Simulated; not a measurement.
Runs of the program on LaSb. Symmetry: Fm-3m, No. 225, cubic system. Conventional cell: a = 6.490 Å, b = 6.490 Å, c = 6.490 Å, α = 90.00°, β = 90.00°, γ = 90.00°. Around La (site symmetry m-3m) lie 6 Sb at 3.25 Å. Around Sb (site symmetry m-3m) lie 6 La at 3.25 Å.

```tsv
level	U	hubbard projectors	double counting	gap on the mesh (eV)	pressure (GPa)	relaxed volume (Å³/atom)
r2SCAN+U	La f U = 6 eV	ortho-atomic (the default)	fll (the default)	none	0.0	(a)
r2SCAN	-	-	-	none	0.0	35.34
r2SCAN+U	La f U = 3 eV	ortho-atomic (the default)	fll (the default)	none	0.0	35.47
r2SCAN+U	La f U = 8 eV	ortho-atomic (the default)	fll (the default)	none	0.0	(b)
r2SCAN+U	La f U = 4 eV	ortho-atomic (the default)	fll (the default)	none	0.0	35.52
r2SCAN+U	La f U = 2 eV	ortho-atomic (the default)	fll (the default)	none	0.0	35.41
r2SCAN+U	La f U = 1 eV	ortho-atomic (the default)	fll (the default)	none	0.0	35.37
r2SCAN+U	La f U = 5 eV	ortho-atomic (the default)	fll (the default)	none	0.0	35.56
```

Alike in all rows: task relaxation of cell and atoms; potentials or basis built-in PAW; no spin polarisation; cell relaxed; k mesh 7 × 7 × 7; cutoff (eV) 500; smearing fermi-dirac 0.05 eV.

**Question.** Fill in the values left out.

**Answer.** (a) 35.61; (b) 35.71.

Caveats: the magnetic or orbital state may not be the lowest; the plane-wave basis is chosen anew once the cell has moved, so the energies of steps on either side of that aren't comparable; the PAW data sets come from PBE, with cores solved anew for the run's functional, which leaves a small shift of forces and pressure; U without spin polarisation on a metal has little footing (some runs); the U is typed as a test and isn't derived for this compound (some runs).

A k mesh can miss the band edges, and the runs leave out spin-orbit coupling on La, Sb.

A gap of «none» marks a metal or a gap under the smearing width.

Wall times with 2 atoms in the input: r2SCAN cell relaxation, 13 s; r2SCAN+U cell relaxation (7 runs), 15 to 17 s each. They ran on 2 threads of Arm Neoverse V1. Launch command: `dft run input.yaml --threads 2 --pin off --max-ram 5632MiB --backend cpu --events-out ev --progress --plain --runs-dir out`. This isn't a like-for-like benchmark. The hosts were shared with other jobs. The program was a development build.
